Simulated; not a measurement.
**Sr₂HN: levels along high-symmetry lines**

```
CELL_PARAMETERS angstrom
1.90675 1.10086 6.30226
-1.90675 1.10086 6.30226
0.00000 -2.20172 6.30226
ATOMIC_POSITIONS crystal
Sr 0.76126 0.76126 0.76126
Sr 0.23874 0.23874 0.23874
H 0.00000 0.00000 0.00000
N 0.50000 0.50000 0.50000
```

Atoms are numbered in the order listed.

Structure from Materials Project entry mp-690794 (possibly hypothetical), not relaxed further.

All numbers below come from DFT, PBEsol, all-electron LAPW, scalar-relativistic.

Settings: a Γ-centred 9×9×9 k mesh, Fermi–Dirac smearing of 0.01 eV, basis error target 0.5 meV/atom, no spin polarisation.

Points in fractions of the reciprocal vectors of this cell: Γ (0, 0, 0), T (0.5, 0.5, 0.5), H2 (0.813, 0.187, 0.5), H0 (0.5, -0.187, 0.187), L (0.5, 0, 0), S0 (0.344, -0.344, 0), S2 (0.656, 0, 0.344), F (0.5, 0, 0.5). The path joins them by straight lines in the order Γ–T–H2–H0–L–Γ–S0–S2–F; legs that retrace an earlier one aren't tabulated. Energies are in eV from the top of the valence band.

Is there a gap?

1.74 eV.

List the levels between -8 and 5.5 eV at the symmetry points.


Γ: -3.47, -1.55, -0.21 (×2), 4.34, 4.60, 4.68 (×2), 5.20
T: -3.72, -0.64, -0.18 (×2), 2.11, 4.74, 4.88 (×2), 5.32
H2: -2.43, -0.54, -0.41, -0.08, 2.34, 2.66, 3.90, 4.61
H0: -2.43, -0.54, -0.41, -0.08, 2.34, 2.66, 3.90, 4.61
L: -2.57, -0.89, -0.09, -0.01, 1.74, 2.82, 4.65, 5.49
S0: -2.41, -0.55, -0.40, -0.09, 2.30, 2.74, 3.83, 4.68
S2: -2.41, -0.55, -0.40, -0.09, 2.30, 2.74, 3.83, 4.68
F: -2.47, -1.34, -0.06 (×2), 2.09, 2.60, 4.61

Kohn–Sham gaps of semilocal functionals usually fall short of measured ones.

Cost: the run behind this (4 atoms in its input) took 81 s of wall time on one thread of Arm Neoverse V2. Command: `dft run input.yaml --threads 1 --pin off --max-ram 4096MiB --backend cpu --events-out ev --progress --plain --runs-dir out`. The host was shared, so the time is rough. The program was a development build.
